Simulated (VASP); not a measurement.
LaRu2, 6 atoms in the cell. It takes space group Fd-3m (No. 227, cubic). The conventional cell has a = 7.710 Å, b = 7.710 Å, c = 7.710 Å, α = 90.00°, β = 90.00°, γ = 90.00°. La (site symmetry -43m) is surrounded by 12 Ru at 3.20 Å and 4 La at 3.34 Å. Ru (site symmetry -3m) has 6 Ru at 2.73 Å as nearest neighbours. 

```yaml
Program: VASP 6.6.1
Task: relaxation of cell and atoms
Functional: AM05
Potentials_or_basis: VASP PAW PBE potentials, release 64 (La, Ru_pv)
Cutoff: 600 eV
k_mesh: 6 × 6 × 6
Occupations: fermi-dirac, width 0.05 eV
Spin: no spin polarisation
Further_INCAR_settings: ALGO = Normal; EDIFF = 1e-07; IBRION = 2; EDIFFG = -0.01; NSW = 60; ISIF = 3
```

Potentials or basis: VASP PAW PBE potentials, release 64 (La, Ru_pv).

Launch:

```bash
$ cat potpaw_PBE.64/La/POTCAR potpaw_PBE.64/Ru_pv/POTCAR > POTCAR
$ mpirun -np 1 vasp_std > vasp.out
```

Hardware: 1 thread of Intel(R) Xeon(R) 6975P-C (Granite Rapids) (shared host).

**Question.** Estimate the wall time of this run.

**Answer.** Run time: 7.9 min on 1 thread of Intel(R) Xeon(R) 6975P-C (Granite Rapids), with other jobs on the host, peak memory 0.41 GiB. Counts: scf iterations 57, k points 16, ion steps 4.
